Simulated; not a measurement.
## Notes on Bi2Pt

```yaml
crystal:
  lattice:
    - [6.67676, 0.00000, 0.00000]
    - [0.00000, 6.67676, 0.00000]
    - [0.00000, 0.00000, 6.67676]
  atoms:
    - { symbol: Pt, position: [0.00000, 0.00000, 0.00000] }
    - { symbol: Pt, position: [0.50000, 0.00000, 0.50000] }
    - { symbol: Pt, position: [0.50000, 0.50000, 0.00000] }
    - { symbol: Pt, position: [0.00000, 0.50000, 0.50000] }
    - { symbol: Bi, position: [0.38000, 0.38000, 0.38000] }
    - { symbol: Bi, position: [0.12000, 0.62000, 0.88000] }
    - { symbol: Bi, position: [0.88000, 0.12000, 0.62000] }
    - { symbol: Bi, position: [0.62000, 0.88000, 0.12000] }
    - { symbol: Bi, position: [0.62000, 0.62000, 0.62000] }
    - { symbol: Bi, position: [0.88000, 0.38000, 0.12000] }
    - { symbol: Bi, position: [0.12000, 0.88000, 0.38000] }
    - { symbol: Bi, position: [0.38000, 0.12000, 0.88000] }
```

The numbers come from plane-wave PAW DFT: PBE, no spin polarisation, 420 eV, 5×5×5 Γ-centred k points, fermi-dirac occupations (width 0.1 eV). Nothing was relaxed.

Question: Describe some of the short contacts.

Answer: Bi–Bi at 2.78 Å: least valence density 0.46 e/Å³ and ELF 0.54 there. Pt–Bi at 2.78 Å: least valence density 0.41 e/Å³ and ELF 0.40 there. Both are smooth PAW fields, read partly inside the augmentation spheres.

Question: Which atom feels the largest force, and which way?

Answer: The largest is on Bi7 (and as large on other atoms): 1.80 eV/Å, components (-1.04, 1.04, 1.04). It makes 180° with the line to a nearest neighbour, Bi11 at 2.78 Å, pointing away from it.

Question: Metal or insulator?

Answer: It is a metal, with about 2.7 states/eV a cell as the mean within 0.25 eV of the Fermi level, mostly Bi p (69 %) and Pt d (17 %).

Question: Which element gives electrons and which takes them?

Answer: Bader charges in e: Bi +0.43, Pt -0.85. In the mean Bi gives up most and Pt takes most.

Question: Is the cell too large or too small?

Answer: The pressure is 7.8 GPa (compression positive), so with the atoms held at these fractions the cell would first expand; the forces are large, so a full relaxation may end otherwise.

Origin: a database entry at a rescaled volume. Caveats: atoms or cell far from equilibrium.

Timing: the run behind this (12 atoms in its input) took 2.4 min on one thread (processor not recorded). The program was a development build.
